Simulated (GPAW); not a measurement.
The system is HgS.

```
Hg S
1.0
     0.00000    2.92585    2.92585
     2.92585    0.00000    2.92585
     2.92585    2.92585    0.00000
Hg S
1 1
Direct
  0.00000 0.00000 0.00000
  0.75000 0.75000 0.75000
```

Measurements of this composition are mostly on another form, of space group No. 152.

Base run:

| Property | Result |
| --- | --- |
| Program | GPAW 26.7.0 |
| Functional | PBEsol |
| Potentials or basis | PAW data sets generated in the run's folder for this functional |
| Cutoff | 600 eV |
| Basis | pw |
| k mesh | 8 × 8 × 8 |
| Occupations | fermi-dirac, width 0.05 eV |
| Spin | no spin polarisation |

Its results: pressure 1.4 GPa.

Q: The run is repeated on the same cell with these changes: functional from PBEsol to BLYP. What comes out?

A: Pressure 8.7 GPa.

BLYP binds less tightly than PBEsol, so the same cell stands under more pressure.

Wall-clock times with 2 atoms in the input: PBEsol band structure, 59 s; BLYP band structure, 63 s. They ran on one thread of Arm Neoverse V1. The times give a sense of scale, and aren't a controlled comparison. The hosts were shared with other jobs.
